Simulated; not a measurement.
# ScF3 under changes of volume

One of the cells (16.150 Å³/atom); the others are scaled copies at fixed shape and fractional positions:

```
Sc F
1.0
     4.01245    0.00000    0.00000
     0.00000    4.01245    0.00000
     0.00000    0.00000    4.01245
Sc F
1 3
Direct
  0.00000 0.00000 0.00000
  0.00000 0.00000 0.50000
  0.00000 0.50000 0.00000
  0.50000 0.00000 0.00000
```

* Program: an electronic-structure code
* Functional: PBE
* Potentials or basis: SPMS NC
* Cutoff: 1007 eV (not typed: the program's choice for these potentials)
* k mesh: 7 × 7 × 7
* Occupations: fermi-dirac, width 0.05 eV
* Spin: no spin polarisation

```csv
volume (Å³/atom),energy over the lowest point (meV/atom),pressure (GPa),gap on the mesh (eV)
15.181,49.47,11.0,6.77
15.504,30.17,8.2,6.67
15.827,?,?,?
16.150,6.64,3.6,6.46
16.473,1.42,1.6,6.35
16.796,0.00,-0.2,6.25
17.119,2.02,-1.8,6.15
```

**Question.** What does the run at 15.827 Å³/atom give?

**Answer.** Energy over the lowest point 16.07 meV/atom; pressure 5.8 GPa; gap on the mesh 6.56 eV.

Worked out: A Birch-Murnaghan fit of order 3 (a polynomial in V^(-2/3)) to the other rows has its minimum at 16.76 Å³/atom with B0 = V·E''(V) = 89 GPa and B' = 4.3. It gives 16.07 meV/atom at 15.827 Å³/atom, against the run's 16.07, and -dE/dV = 5.8 GPa, against 5.8. A straight line through the other rows of the gap, of slope -5.19 eV per unit of ln V, gives 6.56 eV, against the run's 6.56.

Energies are extrapolated to zero smearing.

Caveats: odd divisions of the mesh miss points on the zone boundary, where band edges often lie, so the gap on the mesh can be too wide.

A mesh can miss the band edges.

Cost: 7 timed runs behind this (PBE single point; inputs of 4 atoms) took 2 to 3.1 s of wall time each (median 2.5 s), on 2 threads of Intel Xeon at 2.6 GHz (Ice Lake). Launch command: `dft run input.yaml --threads 2 --pin off --max-ram 5120MiB --backend cpu --events-out ev --progress --plain --runs-dir out`. The hosts were shared with other jobs. The program was a development build.
